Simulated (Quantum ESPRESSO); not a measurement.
Write the native input for Quantum ESPRESSO 7.5 that does the following.

```yaml
Task: single point
Functional: PBE
Potentials_or_basis: SSSP 1.3 efficiency PBE
Cutoff: 952 eV
Density_cutoff: 7619 eV
k_mesh: 8 × 8 × 2
Occupations: fermi-dirac, width 0.05 eV
Spin: no spin polarisation
Mixing_beta: 0.5
Most_SCF_iterations: 120
SCF_threshold: 1.6e-09 Ry
```

Crystal: GaSe.

```
Se Ga
1.0
     3.74200    0.00000    0.00000
    -1.87100    3.24067    0.00000
     0.00000    0.00000   15.91900
Se Ga
4 4
Direct
  0.66667 0.33333 0.40000
  0.33333 0.66667 0.90000
  0.66667 0.33333 0.10000
  0.33333 0.66667 0.60000
  0.66667 0.33333 0.82300
  0.33333 0.66667 0.32300
  0.66667 0.33333 0.67700
  0.33333 0.66667 0.17700
```

These files were run (other wordings do the same):

pw.in

```
&CONTROL
  calculation = 'scf'
  prefix = 'pwscf'
  outdir = './tmp'
  pseudo_dir = './pseudo'
  tprnfor = .true.
  tstress = .true.
  disk_io = 'nowf'
/
&SYSTEM
  ibrav = 0
  nat = 8
  ntyp = 2
  ecutwfc = 70
  ecutrho = 560
  nbnd = 50
  occupations = 'smearing'
  smearing = 'fd'
  degauss = 0.00367493
/
&ELECTRONS
  conv_thr = 1.6d-09
  electron_maxstep = 120
  mixing_beta = 0.5
/
ATOMIC_SPECIES
Se    78.9710 Se_pbe_v1.uspp.F.UPF
Ga    69.7230 Ga.pbe-dn-kjpaw_psl.1.0.0.UPF
CELL_PARAMETERS angstrom
   3.7420000000    0.0000000000    0.0000000000
  -1.8710000000    3.2406670610    0.0000000000
   0.0000000000    0.0000000000   15.9190000000
ATOMIC_POSITIONS crystal
Se     0.6666666667    0.3333333333    0.4000000000
Se     0.3333333333    0.6666666667    0.9000000000
Se     0.6666666667    0.3333333333    0.1000000000
Se     0.3333333333    0.6666666667    0.6000000000
Ga     0.6666666667    0.3333333333    0.8230000000
Ga     0.3333333333    0.6666666667    0.3230000000
Ga     0.6666666667    0.3333333333    0.6770000000
Ga     0.3333333333    0.6666666667    0.1770000000
K_POINTS automatic
8 8 2 0 0 0
```

Potentials or basis: SSSP 1.3 efficiency PBE.

The run is started by

```console
$ OMP_NUM_THREADS=1 mpirun -n 2 pw.x -nk 2 -in pw.in > pw.out
```

Results of the run:

- Pressure: 2.9 GPa
- Largest force: 1.229 eV/Å
- Band gap on the k mesh: 1.20 eV, direct

Caveat: this functional lacks dispersion, which binds the layers, so the pressure and a relaxed spacing across them are unreliable; forces of over 1 eV/Å show positions far from the minimum, so gaps and moduli don't describe the material at rest.

It took 6 min on 2 MPI ranks on Intel(R) Xeon(R) 6975P-C (Granite Rapids), on a shared host, peak memory 1.5 GiB a rank.
